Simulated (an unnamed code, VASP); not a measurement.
**BN: VASP beside the unnamed code**

Wanted: the spread between two codes on one cell, functional and k mesh. The cell is taken from a series of runs on this material, whose earlier steps may have relaxed, scaled, displaced or heated it; both programs get it as it stands.

Calculated with the unnamed code; plane waves, with VASP 6.6.1 beside it; r2SCAN.

**1. The starting structure**

It takes space group P6_3/mmc (No. 194, hexagonal). Conventional cell: a = 2.500 Å, b = 2.500 Å, c = 6.788 Å, α = 90.00°, β = 90.00°, γ = 120.00°. Nearest to B lie 3 N at 1.44 Å. N has 3 B at 1.44 Å nearest. Farther neighbours and most contacts between anions are not listed.

**2. VASP: zone-centre phonons, r2SCAN**

Second derivatives magnify differences that forces hide, and they need a tight electronic threshold.

Lines of VASP's logs that name or quote its potential files are left out.

Input file INCAR:

```
SYSTEM = BN
PREC = Accurate
ENCUT = 660
EDIFF = 1E-08
NELM = 120
ISMEAR = 0
SIGMA = 0.01
LREAL = .FALSE.
ALGO = Normal
METAGGA = R2SCAN
LASPH = .TRUE.
NBANDS = 14
LORBIT = 11
LWAVE = .FALSE.
LCHARG = .FALSE.
ISIF = 2
IBRION = 6
NFREE = 2
POTIM = 0.015
NSW = 1
GGA_COMPAT = .FALSE.
EFERMI = MIDGAP
LMIXTAU = .TRUE.
KPAR = 2
```

Input file POSCAR:

```
BN
1.0
    2.5001482190      0.0000000000      0.0000000000
   -1.2500741095      2.1651918708      0.0000000000
    0.0000000000      0.0000000000      6.7882393086
B N
2 2
Direct
    0.3333333333      0.6666666667      0.2500000000
    0.6666666667      0.3333333333      0.7500000000
    0.3333333333      0.6666666667      0.7500000000
    0.6666666667      0.3333333333      0.2500000000
```

Input file KPOINTS:

```
Automatic mesh
0
Gamma
9 9 4
0 0 0
```

Potentials, in the order of the species: B and N (PBE family, release 64).

On the command line:

```
$ mpirun -np 2 vasp_std
```

Numbers of over 12 decimals in the logs are rounded to 6 here.

The log of the run:

```text
[banner, memory and clock lines left out]
running    2 mpi-ranks, on    1 nodes
 distrk:  each k-point on    1 cores,    2 groups
 distr:  one band on    1 cores,    1 groups

 POSCAR found type information on POSCAR B N
 POSCAR found :  2 types and       4 ions
|                                                                             |
|               ----> ADVICE to this user running VASP <----                  |
|                                                                             |
|     You enforced a specific xc type in the INCAR file but a different       |
|     [... a line on the potential file left out ...]
|     I HOPE YOU KNOW WHAT YOU ARE DOING!                                     |
|                                                                             |

 LDA part: xc-table for (None), standard interpolation
 POSCAR, INCAR and KPOINTS ok, starting setup
 FFT: planning ... GRIDC
 FFT: planning ... GRID_SOFT
 FFT: planning ... GRID
 WAVECAR not read
 entering main loop
       N       E                     dE             d eps       ncg     rms          rms(c)
DAV:   1     0.663922072324E+02    0.66392E+02   -0.94211E+03  1008   0.131E+03
DAV:   2    -0.416577030073E+02   -0.10805E+03   -0.96049E+02  1356   0.296E+02
DAV:   3    -0.466838204686E+02   -0.50261E+01   -0.49906E+01  1356   0.671E+01
DAV:   4    -0.467284434881E+02   -0.44623E-01   -0.44606E-01  1146   0.641E+00
DAV:   5    -0.467289461946E+02   -0.50271E-03   -0.50261E-03  1380   0.670E-01    0.110E+01
DAV:   6    -0.404613380886E+02    0.62676E+01   -0.51630E+00  1254   0.191E+01    0.576E+00
DAV:   7    -0.381142819635E+02    0.23471E+01   -0.77230E-01  1194   0.876E+00    0.291E+00
DAV:   8    -0.403437590889E+02   -0.22295E+01   -0.14048E+00  1128   0.107E+01    0.189E+00
DAV:   9    -0.388493017315E+02    0.14945E+01   -0.47746E-01  1008   0.826E+00    0.285E-01
DAV:  10    -0.385966763956E+02    0.25263E+00   -0.63185E-02  1044   0.284E+00    0.222E-01
DAV:  11    -0.385305157222E+02    0.66161E-01   -0.19224E-02  1020   0.147E+00    0.167E-01
DAV:  12    -0.384897925538E+02    0.40723E-01   -0.25985E-02  1008   0.170E+00    0.124E-01
DAV:  13    -0.385790479917E+02   -0.89255E-01   -0.21185E-02  1008   0.137E+00    0.699E-02
DAV:  14    -0.385991197541E+02   -0.20072E-01   -0.31388E-03  1044   0.705E-01    0.243E-02
DAV:  15    -0.386002566787E+02   -0.11369E-02   -0.53514E-04  1086   0.276E-01    0.539E-03
DAV:  16    -0.386003052341E+02   -0.48555E-04   -0.17127E-05  1230   0.467E-02    0.452E-03
DAV:  17    -0.386003091909E+02   -0.39568E-05   -0.30644E-06  1164   0.170E-02    0.182E-03
DAV:  18    -0.386003144767E+02   -0.52859E-05   -0.13903E-06  1068   0.141E-02    0.808E-04
DAV:  19    -0.386003150477E+02   -0.57099E-06   -0.28870E-07  1158   0.598E-03    0.606E-04
DAV:  20    -0.386003153538E+02   -0.30604E-06   -0.78102E-08  1086   0.344E-03    0.416E-04
DAV:  21    -0.386003153467E+02    0.70690E-08   -0.26210E-08  1086   0.197E-03
   1 F= -.38600315E+02 E0= -.38600315E+02  d E =0.000000E+00
[... from here on, the cycles between the ionic steps are left out ...]
   2 F= -.38595599E+02 E0= -.38595599E+02  d E =0.000000E+00
   3 F= -.38595599E+02 E0= -.38595599E+02  d E =0.000000E+00
   4 F= -.38598697E+02 E0= -.38598697E+02  d E =0.000000E+00
   5 F= -.38598697E+02 E0= -.38598697E+02  d E =0.000000E+00
   6 F= -.38595594E+02 E0= -.38595594E+02  d E =0.000000E+00
   7 F= -.38595594E+02 E0= -.38595594E+02  d E =0.000000E+00
   8 F= -.38598685E+02 E0= -.38598685E+02  d E =0.000000E+00
 Finite differences progress:
  Degree of freedom:   4/  4
  Displacement:        1/  2
  Total:               7/  8
 bond charge predicted
       N       E                     dE             d eps       ncg     rms          rms(c)
DAV:   1    -0.385993837080E+02   -0.69908E-03   -0.34112E+00  1204   0.144E+01    0.241E-01
DAV:   2    -0.385926109168E+02    0.67728E-02   -0.21475E-02  1486   0.158E+00    0.167E-01
DAV:   3    -0.385868765769E+02    0.57343E-02   -0.15370E-02  1222   0.146E+00    0.713E-02
DAV:   4    -0.385927143725E+02   -0.58378E-02   -0.12513E-02  1216   0.128E+00    0.284E-02
DAV:   5    -0.385982760992E+02   -0.55617E-02   -0.36030E-03  1216   0.705E-01    0.135E-02
DAV:   6    -0.385986498527E+02   -0.37375E-03   -0.13259E-04  1450   0.129E-01    0.542E-03
DAV:   7    -0.385986784845E+02   -0.28632E-04   -0.19396E-05  1264   0.527E-02    0.277E-03
DAV:   8    -0.385986825518E+02   -0.40673E-05   -0.34827E-06  1330   0.254E-02    0.120E-03
DAV:   9    -0.385986844945E+02   -0.19427E-05   -0.13544E-06  1270   0.135E-02    0.614E-04
DAV:  10    -0.385986844789E+02    0.15555E-07   -0.20072E-07  1444   0.534E-03    0.223E-04
DAV:  11    -0.385986845639E+02   -0.84968E-07   -0.12078E-07  1246   0.414E-03    0.141E-04
DAV:  12    -0.385986846469E+02   -0.82949E-07   -0.31108E-08  1240   0.212E-03    0.823E-05
DAV:  13    -0.385986846393E+02    0.75154E-08   -0.19876E-09  1196   0.610E-04
   9 F= -.38598685E+02 E0= -.38598685E+02  d E =0.000000E+00
 Finite differences progress:
  Degree of freedom:   4/  4
  Displacement:        2/  2
  Total:               8/  8
```

From OUTCAR (step 2):

```text
ion  position               nearest neighbor table
   1  0.333  0.667  0.250-   4 1.44   4 1.44   4 1.44
   2  0.667  0.333  0.750-   3 1.44   3 1.44   3 1.44
   3  0.333  0.667  0.750-   2 1.44   2 1.44   2 1.44
   4  0.667  0.333  0.250-   1 1.44   1 1.44   1 1.44

  LATTYP: Found a hexagonal cell.
 ALAT       =     2.5001482190
 C/A-ratio  =     2.7151347496

 Subroutine GETGRP returns: Found 24 space group operations
 (whereof 12 operations were pure point group operations)

The static configuration has the point symmetry D_3d.
 The point group associated with its full space group is D_6h.

 Found     36 irreducible k-points:

   k-points           NKPTS =     36   k-points in BZ     NKDIM =     36   number of bands    NBANDS=     14

   dimension x,y,z NGX =    24 NGY =   24 NGZ =   60
   dimension x,y,z NGXF=    48 NGYF=   48 NGZF=  120

   ENCUT  =  660.0 eV  48.51 Ry    6.96 a.u.   5.24  5.24 14.22*2*pi/ulx,y,z

   NELECT =      16.0000    total number of electrons

 k-points in reciprocal lattice and weights: Automatic mesh
   0.00000000  0.00000000  0.00000000       0.003
   0.11111111 -0.00000000  0.00000000       0.019
   0.22222222 -0.00000000  0.00000000       0.019
   0.33333333 -0.00000000  0.00000000       0.019
   0.44444444 -0.00000000  0.00000000       0.019
   0.11111111  0.11111111  0.00000000       0.019
   0.22222222  0.11111111  0.00000000       0.037
   0.33333333  0.11111111  0.00000000       0.037
   0.44444444  0.11111111  0.00000000       0.019
[...]
0.33333333  0.22222222  0.50000000       0.037
   0.33333333  0.33333333  0.50000000       0.006

 average (electrostatic) potential at core
       1 -30.6771       2 -30.6775       3 -67.9947       4 -67.9948

 E-fermi :   4.3787

 k-point     1 :       0.0000    0.0000    0.0000
  band No.  band energies     occupation
    ...
      4      -2.4844      2.00000
      5       0.5082      2.00000
      6       0.5082      2.00000
      7       0.5392      2.00000
      8       0.5392      2.00000
      9       7.3321      0.00000
     10      12.6447      0.00000
     11      14.2010      0.00000
     12      14.2010      0.00000
     13      14.3107      0.00000
    ...

 k-point     2 :       0.1111   -0.0000    0.0000
  band No.  band energies     occupation
    ...
      4      -2.1714      2.00000
      5      -0.5019      2.00000
      6      -0.4760      2.00000
      7       0.0439      2.00000
      8       0.0808      2.00000
      9       7.7715      0.00000
     10      12.5279      0.00000
     11      13.9206      0.00000
     12      14.2100      0.00000
     13      15.2175      0.00000
    ...

 k-point     3 :       0.2222   -0.0000    0.0000
  band No.  band energies     occupation
    ...
      4      -2.8134      2.00000
      5      -2.7706      2.00000
      6      -1.2699      2.00000
      7      -0.9428      2.00000
      8      -0.8969      2.00000
      9       8.8898      0.00000
     10      11.7620      0.00000
     11      12.8098      0.00000
     12      13.3562      0.00000
     13      14.0606      0.00000
    ...

  Total        0.2399191      0.2399191      0.0310422      0.0000000      0.0000000      0.0000000
  in kB       10.4605884     10.4605884      1.3534547      0.0000000      0.0000000      0.0000000
  external PRESSURE =       7.4248772 kB  Pullay stress =       0.0000000 kB

  energy-cutoff  :      660.00
  volume of cell :       36.75
      direct lattice vectors                 reciprocal lattice vectors
     2.500148219  0.000000000  0.000000000     0.399976286  0.230926417  0.000000000
    -1.250074110  2.165191871  0.000000000     0.000000000  0.461852833  0.000000000
     0.000000000  0.000000000  6.788239309     0.000000000  0.000000000  0.147313604

 POSITION                                       TOTAL-FORCE (eV/Angst)
 -----------------------------------------------------------------------------------
     -0.00000      1.44346      1.69706         0.000000     -0.000000      0.012604
      1.25007      0.72173      5.09118         0.000000     -0.000000     -0.212881
     -0.00000      1.44346      5.07618         0.000000      0.000000      0.217311
      1.25007      0.72173      1.69706        -0.000000      0.000000     -0.017033
 -----------------------------------------------------------------------------------
    total drift:                               -0.000000     -0.000000      0.000495

  FREE ENERGIE OF THE ION-ELECTRON SYSTEM (eV)
  ---------------------------------------------------
  free  energy   TOTEN  =       -38.5986846393 eV

  energy  without entropy=      -38.5986846393  energy(sigma->0) =      -38.59868464

 Eigenvectors and eigenvalues of the dynamical matrix
 ----------------------------------------------------

   1 f  =   40.985534 THz   257.519704 2PiTHz 1367.130252 cm-1   169.502472 meV
             X         Y         Z           dx          dy          dz
     -0.000000  1.443461  1.697060    -0.530947   -0.000000    0.000000
      1.250074  0.721731  5.091179     0.530947    0.000000    0.000000
     -0.000000  1.443461  5.091179    -0.467007   -0.000000   -0.000000
      1.250074  0.721731  1.697060     0.467007    0.000000    0.000000

   2 f  =   40.985534 THz   257.519704 2PiTHz 1367.130252 cm-1   169.502472 meV
             X         Y         Z           dx          dy          dz
     -0.000000  1.443461  1.697060    -0.000000    0.530947   -0.000000
      1.250074  0.721731  5.091179     0.000000   -0.530947    0.000000
     -0.000000  1.443461  5.091179    -0.000000    0.467007   -0.000000
      1.250074  0.721731  1.697060     0.000000   -0.467007    0.000000

   3 f  =   40.981532 THz   257.494558 2PiTHz 1366.996754 cm-1   169.485920 meV
             X         Y         Z           dx          dy          dz
     -0.000000  1.443461  1.697060    -0.531189    0.000000   -0.000000
      1.250074  0.721731  5.091179    -0.531189    0.000000   -0.000000
     -0.000000  1.443461  5.091179     0.466731   -0.000000    0.000000
      1.250074  0.721731  1.697060     0.466731   -0.000000   -0.000000

   4 f  =   40.981532 THz   257.494558 2PiTHz 1366.996754 cm-1   169.485920 meV
             X         Y         Z           dx          dy          dz
     -0.000000  1.443461  1.697060    -0.000000   -0.531189    0.000000
      1.250074  0.721731  5.091179    -0.000000   -0.531189   -0.000000
     -0.000000  1.443461  5.091179     0.000000    0.466731   -0.000000
      1.250074  0.721731  1.697060     0.000000    0.466731   -0.000000

   5 f  =   24.732813 THz   155.400847 2PiTHz  824.997837 cm-1   102.286649 meV
             X         Y         Z           dx          dy          dz
     -0.000000  1.443461  1.697060     0.000000    0.000000    0.530603
      1.250074  0.721731  5.091179    -0.000000   -0.000000   -0.530603
     -0.000000  1.443461  5.091179    -0.000000   -0.000000    0.467398
      1.250074  0.721731  1.697060     0.000000    0.000000   -0.467398

   6 f  =   23.125617 THz   145.302538 2PiTHz  771.387558 cm-1    95.639825 meV
             X         Y         Z           dx          dy          dz
     -0.000000  1.443461  1.697060     0.000000   -0.000000   -0.531127
      1.250074  0.721731  5.091179    -0.000000    0.000000   -0.531127
     -0.000000  1.443461  5.091179    -0.000000    0.000000    0.466802
      1.250074  0.721731  1.697060     0.000000   -0.000000    0.466802

   7 f  =    3.108024 THz    19.528289 2PiTHz  103.672510 cm-1    12.853747 meV
             X         Y         Z           dx          dy          dz
     -0.000000  1.443461  1.697060    -0.000000   -0.000000   -0.467398
      1.250074  0.721731  5.091179     0.000000    0.000000    0.467398
     -0.000000  1.443461  5.091179     0.000000    0.000000    0.530603
      1.250074  0.721731  1.697060    -0.000000   -0.000000   -0.530603

   8 f  =    1.318926 THz     8.287058 2PiTHz   43.994645 cm-1     5.454638 meV
             X         Y         Z           dx          dy          dz
     -0.000000  1.443461  1.697060    -0.467007    0.000449    0.000000
      1.250074  0.721731  5.091179     0.467007   -0.000449    0.000000
     -0.000000  1.443461  5.091179     0.530946   -0.000510    0.000000
      1.250074  0.721731  1.697060    -0.530946    0.000510    0.000000

   9 f  =    1.318926 THz     8.287058 2PiTHz   43.994645 cm-1     5.454638 meV
             X         Y         Z           dx          dy          dz
     -0.000000  1.443461  1.697060    -0.000449   -0.467007   -0.000000
      1.250074  0.721731  5.091179     0.000449    0.467007   -0.000000
     -0.000000  1.443461  5.091179     0.000510    0.530946   -0.000000
      1.250074  0.721731  1.697060    -0.000510   -0.530946   -0.000000

  10 f/i=    0.001682 THz     0.010571 2PiTHz    0.056120 cm-1     0.006958 meV
             X         Y         Z           dx          dy          dz
     -0.000000  1.443461  1.697060     0.310027   -0.348886   -0.000000
      1.250074  0.721731  5.091179     0.310027   -0.348886   -0.000000
     -0.000000  1.443461  5.091179     0.352843   -0.397069   -0.000000
      1.250074  0.721731  1.697060     0.352843   -0.397069   -0.000000

  11 f/i=    0.001682 THz     0.010571 2PiTHz    0.056120 cm-1     0.006958 meV
             X         Y         Z           dx          dy          dz
     -0.000000  1.443461  1.697060     0.348886    0.310027    0.000000
      1.250074  0.721731  5.091179     0.348886    0.310027    0.000000
     -0.000000  1.443461  5.091179     0.397069    0.352843    0.000000
      1.250074  0.721731  1.697060     0.397069    0.352843    0.000000

  12 f/i=    0.002128 THz     0.013372 2PiTHz    0.070992 cm-1     0.008802 meV
             X         Y         Z           dx          dy          dz
     -0.000000  1.443461  1.697060     0.000000   -0.000000    0.466802
      1.250074  0.721731  5.091179     0.000000   -0.000000    0.466802
     -0.000000  1.443461  5.091179     0.000000   -0.000000    0.531127
      1.250074  0.721731  1.697060     0.000000   -0.000000    0.531127

 ELASTIC MODULI CONTR FROM IONIC RELAXATION (kBar)
 Direction    XX          YY          ZZ          XY          YZ          ZX
 --------------------------------------------------------------------------------
 XX        -318.5776    318.5776      0.0000     -0.0000     -0.0000      0.0000
 YY         318.5776   -318.5776     -0.0000      0.0000      0.0000      0.0000
 ZZ           0.0000     -0.0000     -0.0000      0.0000      0.0000      0.0000
 XY          -0.0000      0.0000      0.0000   -318.5776     -0.0000      0.0000
 YZ          -0.0000      0.0000      0.0000     -0.0000     -0.0000      0.0000
 ZX           0.0000      0.0000      0.0000      0.0000      0.0000      0.0000
 --------------------------------------------------------------------------------

 total charge
# of ion       s       p       d       tot
------------------------------------------
    1        0.746   1.408   0.000   2.154
    2        0.746   1.408   0.000   2.154
    3        1.235   2.821   0.000   4.056
    4        1.235   2.821   0.000   4.056
--------------------------------------------------
tot          3.963   8.457   0.000  12.420

[... 3 further parts left out ...]
```

CONTCAR:

```
BN
   1.00000000000000
     2.5001482190000002    0.0000000000000000    0.0000000000000000
    -1.2500741095000001    2.1651918708000002    0.0000000000000000
     0.0000000000000000    0.0000000000000000    6.7882393085999997
  B               N
     2     2
Direct
     0.3333333332999970    0.6666666667000030    0.2500000000000000
     0.6666666667000030    0.3333333332999970    0.7500000000000000
     0.3333333332999970    0.6666666667000030    0.7477902959341760
     0.6666666667000030    0.3333333332999970    0.2500000000000000
```

Levels, forces or a CONTCAR printed for this step are those of its last displaced cell, not of the structure at rest.

[end of part 1 of 2]

[Lines on the potential files, build, host, timing and source positions are cut from VASP's logs without a mark.]

[Logs are printed without paths, hosts, clocks, repeated set-up lines and the standing remarks that a program may print on its own settings, such as how far it seeks lower states.]

[Hosts, paths, dates, database ids (printed as entryN), source tags and the programs' standing remarks are cut or masked in the printed files.]

[VASP runs that did not converge can be left out without a line of their own.]
